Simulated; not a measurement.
Runs of the program on Cl. It takes space group Cmce (No. 64, orthorhombic). Conventional cell: a = 6.290 Å, b = 4.500 Å, c = 8.210 Å, α = 90.00°, β = 90.00°, γ = 90.00°. Cl (site symmetry m) has 1 Cl at 2.02 Å as nearest neighbours.

| task | level | cell | k mesh | cutoff (eV) | points for each segment of the path | mesh quality | gap on the mesh (eV) | pressure (GPa) | relaxed volume (Å³/atom) | largest force (eV/Å) |
| --- | --- | --- | --- | --- | --- | --- | --- | --- | --- | --- |
| relaxation of cell and atoms | PBE | relaxed | 7 × 7 × 4 | 420 | - | not flagged | (b) | 0.0 | 35.43 | - |
| band structure | r2SCANh | as given | 4 × 4 × 2 | 500 | 4 | coarse | (c) | - | - | (a) |
| relaxation of cell and atoms | PBEsol | relaxed | 7 × 7 × 4 | 420 | - | not flagged | 2.02 | 0.0 | 26.84 | - |
| band structure | r2SCAN50 | as given | 4 × 4 × 2 | 500 | 4 | coarse | 7.36 | - | - | 1.16 |

Alike in all rows: potentials or basis built-in PAW; no spin polarisation; smearing fermi-dirac 0.05 eV.

Estimate the missing entries.

(a) 0.42; (b) 2.30; (c) 3.74.

Caveats: some runs use coarse meshes; the PAW data sets come from PBE, with cores solved anew for the run's functional, which leaves a small shift of forces and pressure (some runs); the plane-wave basis is chosen anew once the cell has moved, so the energies of steps on either side of that aren't comparable (some runs); the volume moved by over 15 % (some runs); the volume moved by +22 % from the deposited cell, more than functionals usually miss (some runs); odd divisions of the mesh miss points on the zone boundary, where band edges often lie, so the gap on the mesh can be too wide (some runs); forces of over 1 eV/Å show positions far from the minimum, so gaps and moduli don't describe the material at rest (some runs).

A k mesh can miss the band edges.

Not every run made on this cell is shown here.

Wall-clock times with 4 atoms in the input: PBEsol cell relaxation, 26 s; PBE cell relaxation, 84 s; r2SCANh band structure, 9.2 min; r2SCAN50 band structure, 9.9 min. They ran on 2 threads of Intel Xeon Platinum 8259CL (Skylake/Cascade Lake) or Intel Xeon at 2.5 GHz (Skylake/Cascade Lake). Launch command: `dft run input.yaml --threads 2 --pin off --max-ram 5632MiB --backend cpu --events-out ev --progress --plain --runs-dir out`. The times give a sense of scale, and aren't a controlled comparison. The hosts were shared with other jobs. The program was a development build.
